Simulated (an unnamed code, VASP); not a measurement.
# Cross-check of TaSnO3 between VASP and the unnamed code

Wanted: the spread between two codes on one cell, functional and k mesh. The cell is taken from a series of runs on this material, whose earlier steps may have relaxed, scaled, displaced or heated it; both programs get it as it stands.

Calculated with the unnamed code; plane waves, with VASP 6.6.1 beside it; PBEsol.

## 1. Starting point

Symmetry: Cmcm, No. 63, orthorhombic system. The conventional cell has a = 5.691 Å, b = 5.691 Å, c = 8.048 Å, α = 90.00°, β = 90.00°, γ = 90.00°. Nearest to Ta lie 6 O at 2.01 Å. Sn has 1 O at 2.57 Å nearest. O has 2 Ta at 2.01 Å nearest. O has 2 Ta at 2.01 Å and 1 Sn at 2.57 Å nearest. Farther neighbours and most contacts between anions are not listed.

Coordinates:

```cif
data_structure
_symmetry_space_group_name_H-M 'P 1'
_symmetry_Int_Tables_number 1
_cell_length_a 4.0242
_cell_length_b 4.0242
_cell_length_c 8.0484
_cell_angle_alpha 90.000
_cell_angle_beta 90.000
_cell_angle_gamma 90.000
_cell_volume 130.34
loop_
_atom_site_label
_atom_site_type_symbol
_atom_site_fract_x
_atom_site_fract_y
_atom_site_fract_z
_atom_site_occupancy
Ta1 Ta 0.50000 0.50000 0.25000 1
Ta2 Ta 0.50000 0.50000 0.75000 1
Sn3 Sn 0.96134 0.96134 0.00000 1
Sn4 Sn 0.03866 0.03866 0.50000 1
O5 O 0.00000 0.50000 0.25000 1
O6 O 0.00000 0.50000 0.75000 1
O7 O 0.50000 0.00000 0.25000 1
O8 O 0.50000 0.00000 0.75000 1
O9 O 0.48969 0.48969 0.50000 1
O10 O 0.51031 0.51031 0.00000 1
```

## 2. VASP: relaxation of cell and atoms, PBEsol

The relaxed volume is the usual yardstick between codes: in a stiff, nearly cubic crystal its relative difference is about their pressure difference at one cell divided by the bulk modulus.

Lines of VASP's logs that name or quote its potential files are left out.

The input, INCAR:

```
SYSTEM = TaSnO3
PREC = Accurate
ENCUT = 600
EDIFF = 1E-07
NELM = 120
ISMEAR = 1
SIGMA = 0.2
LREAL = .FALSE.
ALGO = Normal
GGA = PS
NBANDS = 53
LASPH = .TRUE.
LORBIT = 11
LWAVE = .FALSE.
LCHARG = .FALSE.
ISIF = 3
IBRION = 2
NSW = 80
EDIFFG = -0.005
GGA_COMPAT = .FALSE.
NELMIN = 4
KPAR = 2
```

The input, POSCAR:

```
TaSnO3
1.0
    4.0241800000      0.0000000000      0.0000000000
    0.0000000000      4.0241800000      0.0000000000
    0.0000000000      0.0000000000      8.0483590000
Ta Sn O
2 2 6
Direct
    0.5000000000      0.5000000000      0.2500000311
    0.5000000000      0.5000000000      0.7499999689
    0.9613429320      0.9613429320      0.0000000000
    0.0386570680      0.0386570680      0.5000000621
    0.0000000000      0.5000000000      0.2500000311
    0.0000000000      0.5000000000      0.7499999689
    0.5000000000      0.0000000000      0.2500000311
    0.5000000000      0.0000000000      0.7499999689
    0.4896890795      0.4896890795      0.5000000621
    0.5103109205      0.5103109205      0.0000000000
```

The input, KPOINTS:

```
Automatic mesh
0
Gamma
10 10 6
0 0 0
```

Potentials, in the order of the species: Ta_pv, Sn_d and O (PBE family, release 64).

Started as:

```console
mpirun -np 2 vasp_std
```

Numbers of over 12 decimals in the logs are rounded to 6 here.

Output:

```text
[banner, memory and clock lines left out]
running    2 mpi-ranks, on    1 nodes
 distrk:  each k-point on    1 cores,    2 groups
 distr:  one band on    1 cores,    1 groups

 POSCAR found type information on POSCAR TaSnO
 POSCAR found :  3 types and      10 ions
|                                                                             |
|               ----> ADVICE to this user running VASP <----                  |
|                                                                             |
|     You enforced a specific xc type in the INCAR file but a different       |
|     [... a line on the potential file left out ...]
|     I HOPE YOU KNOW WHAT YOU ARE DOING!                                     |
|                                                                             |

 LDA part: xc-table for (Slater+PW92), standard interpolation
 POSCAR, INCAR and KPOINTS ok, starting setup
 FFT: planning ... GRIDC
 FFT: planning ... GRID_SOFT
 FFT: planning ... GRID
 WAVECAR not read
 entering main loop
       N       E                     dE             d eps       ncg     rms          rms(c)
DAV:   1     0.124208298935E+04    0.12421E+04   -0.45679E+04 13984   0.244E+03
DAV:   2     0.123777707084E+03   -0.11183E+04   -0.10723E+04 14032   0.707E+02
DAV:   3    -0.814285211595E+02   -0.20521E+03   -0.19873E+03 14683   0.237E+02
DAV:   4    -0.971786650592E+02   -0.15750E+02   -0.15436E+02 15566   0.679E+01
DAV:   5    -0.978028685348E+02   -0.62420E+00   -0.61832E+00 16501   0.138E+01    0.447E+01
DAV:   6    -0.858875587848E+02    0.11915E+02   -0.75934E+01 17349   0.455E+01    0.187E+01
DAV:   7    -0.851440035846E+02    0.74356E+00   -0.83761E+00 15733   0.140E+01    0.130E+01
DAV:   8    -0.849826219554E+02    0.16138E+00   -0.73864E-01 16527   0.545E+00    0.151E+00
DAV:   9    -0.849746914491E+02    0.79305E-02   -0.89899E-02 17193   0.143E+00    0.274E-01
DAV:  10    -0.849748243591E+02   -0.13291E-03   -0.60731E-03 16864   0.717E-01    0.130E-01
DAV:  11    -0.849748482545E+02   -0.23895E-04   -0.50940E-04 17244   0.143E-01    0.279E-02
DAV:  12    -0.849748272571E+02    0.20997E-04   -0.17409E-04 17914   0.111E-01    0.151E-02
DAV:  13    -0.849748290037E+02   -0.17465E-05   -0.13892E-05 17605   0.261E-02    0.686E-03
DAV:  14    -0.849748287369E+02    0.26671E-06   -0.24554E-06 19561   0.115E-02    0.146E-03
DAV:  15    -0.849748283714E+02    0.36549E-06   -0.11231E-07 10364   0.273E-03    0.627E-04
DAV:  16    -0.849748283838E+02   -0.12302E-07   -0.36466E-08  8779   0.158E-03
   1 F= -.84974828E+02 E0= -.84973011E+02  d E =-.849748E+02
[... from here on, the cycles between the ionic steps are left out ...]
   2 F= -.84972970E+02 E0= -.84971210E+02  d E =0.185873E-02
  11 F= -.84979432E+02 E0= -.84977779E+02  d E =-.862133E-03
  12 F= -.84979473E+02 E0= -.84977823E+02  d E =-.410631E-04
  13 F= -.84979518E+02 E0= -.84977877E+02  d E =-.858822E-04
  14 F= -.84979518E+02 E0= -.84977878E+02  d E =-.863871E-04
  15 F= -.84979535E+02 E0= -.84977895E+02  d E =-.164888E-04
  16 F= -.84979580E+02 E0= -.84977939E+02  d E =-.612036E-04
  17 F= -.84979650E+02 E0= -.84978010E+02  d E =-.131517E-03
  18 F= -.84979711E+02 E0= -.84978073E+02  d E =-.193015E-03
  19 F= -.84979763E+02 E0= -.84978143E+02  d E =-.515427E-04
  20 F= -.84979791E+02 E0= -.84978194E+02  d E =-.797080E-04
 curvature:  -2.79 expect dE=-0.261E-04 dE for cont linesearch -0.103E-05
 ZBRENT: extrapolating
 opt :   1.5460  next Energy=   -84.979792 (dE=-0.808E-04)
 bond charge predicted
       N       E                     dE             d eps       ncg     rms          rms(c)
DAV:   1    -0.849797854531E+02    0.56245E-05   -0.27896E-03 13311   0.241E-01    0.172E-02
DAV:   2    -0.849797889798E+02   -0.35267E-05   -0.84883E-05 17413   0.546E-02    0.894E-03
DAV:   3    -0.849797876257E+02    0.13542E-05   -0.34747E-06 19231   0.114E-02    0.464E-03
DAV:   4    -0.849797872251E+02    0.40054E-06   -0.10599E-06 17420   0.715E-03    0.184E-03
DAV:   5    -0.849797871721E+02    0.53011E-07   -0.23465E-07 10818   0.346E-03
  21 F= -.84979787E+02 E0= -.84978196E+02  d E =-.757871E-04
 curvature:  -2.86 expect dE=-0.304E-04 dE for cont linesearch -0.263E-09
 trial: gam= 0.10883 g(F)=  0.243E-05 g(S)=  0.819E-05 ort = 0.188E-06 (trialstep = 0.804E+00)
 search vector abs. value=  0.152E-04
 reached required accuracy - stopping structural energy minimisation
```

Hardware: 2 MPI ranks of Intel Xeon Platinum 8488C (Sapphire Rapids), shared host.

OUTCAR, selected parts (step 2):

```text
ion  position               nearest neighbor table
   1  0.500  0.500  0.250-   5 2.01   7 2.01   7 2.01   5 2.01   9 2.01  10 2.01   4 3.31   3 3.31
                             4 3.49   4 3.49   3 3.49   3 3.49   4 3.67   3 3.67
   2  0.500  0.500  0.750-   6 2.01   8 2.01   8 2.01   6 2.01   9 2.01  10 2.01   4 3.31   3 3.31
                             4 3.49   4 3.49   3 3.49   3 3.49   4 3.67   3 3.67
   3  0.961  0.961  0.000-  10 2.57   6 2.74   7 2.74   8 2.74   5 2.74  10 2.86  10 2.86   2 3.31
                             1 3.31   2 3.49   1 3.49   1 3.49   2 3.49   2 3.67   1 3.67
   4  0.039  0.039  0.500-   9 2.57   8 2.74   6 2.74   5 2.74   7 2.74   9 2.86   9 2.86   2 3.31
                             1 3.31   2 3.49   2 3.49   1 3.49   1 3.49   2 3.67   1 3.67
   5  0.000  0.500  0.250-   1 2.01   1 2.01   4 2.74   3 2.74
   6  0.000  0.500  0.750-   2 2.01   2 2.01   4 2.74   3 2.74
   7  0.500  0.000  0.250-   1 2.01   1 2.01   4 2.74   3 2.74
   8  0.500  0.000  0.750-   2 2.01   2 2.01   4 2.74   3 2.74
   9  0.490  0.490  0.500-   2 2.01   1 2.01   4 2.57   4 2.86   4 2.86
  10  0.510  0.510  0.000-   1 2.01   2 2.01   3 2.57   3 2.86   3 2.86

  LATTYP: Found a simple tetragonal cell.
 ALAT       =     4.0241800000
 C/A-ratio  =     1.9999997515

 Subroutine GETGRP returns: Found  8 space group operations
 (whereof  4 operations were pure point group operations)

The static configuration has the point symmetry C_2v.
 The point group associated with its full space group is D_2h.

 Found    124 irreducible k-points:

   k-points           NKPTS =    124   k-points in BZ     NKDIM =    124   number of bands    NBANDS=     53

   dimension x,y,z NGX =    32 NGY =   32 NGZ =   64
   dimension x,y,z NGXF=    64 NGYF=   64 NGZF=  128

   ENCUT  =  600.0 eV  44.10 Ry    6.64 a.u.   8.04  8.04 16.07*2*pi/ulx,y,z

   NELECT =      86.0000    total number of electrons

 k-points in reciprocal lattice and weights: Automatic mesh
   0.00000000  0.00000000  0.00000000       0.002
   0.10000000  0.00000000  0.00000000       0.007
   0.20000000  0.00000000  0.00000000       0.007
   0.30000000  0.00000000  0.00000000       0.007
   0.40000000  0.00000000  0.00000000       0.007
   0.50000000  0.00000000  0.00000000       0.003
   0.10000000  0.10000000  0.00000000       0.003
  -0.10000000  0.10000000  0.00000000       0.003
   0.20000000  0.10000000  0.00000000       0.007
[...]
0.50000000  0.40000000  0.50000000       0.007
   0.50000000  0.50000000  0.50000000       0.002

 average (electrostatic) potential at core
       1 -36.6844       2 -36.6844       3-100.5449       4-100.5450       5 -69.3412
       6 -69.3412       7 -69.3412       8 -69.3412       9 -69.4129      10 -69.4128

 E-fermi :   7.8401

 k-point     1 :       0.0000    0.0000    0.0000
  band No.  band energies     occupation
    ...
     43       6.6919      2.00000
     44       7.0226      2.00000
     45       7.0418      2.00000
     46       7.2173      2.00010
     47       7.3594      2.00353
     48       9.1904     -0.00000
     49       9.3091     -0.00000
     50      10.5854     -0.00000
     51      11.0679     -0.00000
     52      11.1185     -0.00000
    ...

 k-point     2 :       0.1000    0.0000    0.0000
  band No.  band energies     occupation
    ...
     43       6.8577      2.00000
     44       7.1978      2.00005
     45       7.2991      2.00088
     46       7.4744      2.02669
     47       7.5568      2.06230
     48       9.1884     -0.00000
     49       9.3346     -0.00000
     50      10.4271     -0.00000
     51      10.7605     -0.00000
     52      10.9185     -0.00000
    ...

 k-point     3 :       0.2000    0.0000    0.0000
  band No.  band energies     occupation
    ...
     40       3.3622      2.00000
     41       3.3757      2.00000
     42       4.6826      2.00000
     43       6.9999      2.00000
     44       7.7359      1.76310
     45       7.9594      0.16350
     46       8.0968     -0.06993
     47       8.1215     -0.06304
     48       9.1013     -0.00000
     49       9.3739     -0.00000
    ...

  Total       -0.0032136     -0.0032136     -0.0214348      0.0246668      0.0000000      0.0000000
  in kB       -0.0392038     -0.0392038     -0.2614873      0.3009150      0.0000000      0.0000000
  external PRESSURE =      -0.1132983 kB  Pullay stress =       0.0000000 kB

  energy-cutoff  :      600.00
  volume of cell :      131.33
      direct lattice vectors                 reciprocal lattice vectors
     4.028057731 -0.016212642  0.000000000     0.248262629  0.000999239  0.000000000
    -0.016212642  4.028057731  0.000000000     0.000999239  0.248262629  0.000000000
     0.000000000  0.000000000  8.094599652     0.000000000  0.000000000  0.123539155

 POSITION                                       TOTAL-FORCE (eV/Angst)
 -----------------------------------------------------------------------------------
      2.00592      2.00592      2.02365         0.000000      0.000000     -0.000000
      2.00592      2.00592      6.07095         0.000000     -0.000000     -0.000000
      3.82059      3.82059      0.00000         0.000283      0.000283     -0.000000
      0.19126      0.19126      4.04730        -0.000283     -0.000283     -0.000000
     -0.00811      2.01403      2.02365         0.000000     -0.000000      0.000000
     -0.00811      2.01403      6.07095         0.000000     -0.000000     -0.000000
      2.01403     -0.00811      2.02365         0.000000      0.000000      0.000000
      2.01403     -0.00811      6.07095         0.000000      0.000000      0.000000
      1.96596      1.96596      4.04730        -0.003535     -0.003535     -0.000000
      2.04589      2.04589      0.00000         0.003535      0.003535     -0.000000
 -----------------------------------------------------------------------------------
    total drift:                                0.000228     -0.000275     -0.000704

  FREE ENERGIE OF THE ION-ELECTRON SYSTEM (eV)
  ---------------------------------------------------
  free  energy   TOTEN  =       -84.9797871721 eV

  energy  without entropy=      -84.9750130666  energy(sigma->0) =      -84.97819580

 reached required accuracy - stopping structural energy minimisation

 total charge
# of ion       s       p       d       tot
------------------------------------------
    1        0.321   6.315   2.221   8.857
    2        0.321   6.315   2.221   8.857
    3        1.452   0.505   9.995  11.953
    4        1.452   0.505   9.995  11.953
    5        1.566   3.448   0.000   5.014
    6        1.566   3.448   0.000   5.014
    7        1.566   3.448   0.000   5.014
    8        1.566   3.448   0.000   5.014
    9        1.567   3.446   0.000   5.013
   10        1.567   3.446   0.000   5.013
--------------------------------------------------
tot         12.946  34.324  24.432  71.702

[... 3 further parts left out ...]
```

The run keeps the 8 symmetry operations of its start, so it cannot find a distortion of lower symmetry.

(Continued in part 2 of 2.)

[Lines on the potential files, build, host, timing and source positions are cut from VASP's logs without a mark.]

[Logs are printed without paths, hosts, clocks, repeated set-up lines and the standing remarks that a program may print on its own settings, such as how far it seeks lower states.]

[Hosts, paths, dates, database ids (printed as entryN), source tags and the programs' standing remarks are cut or masked in the printed files.]

[VASP runs that did not converge can be left out without a line of their own.]
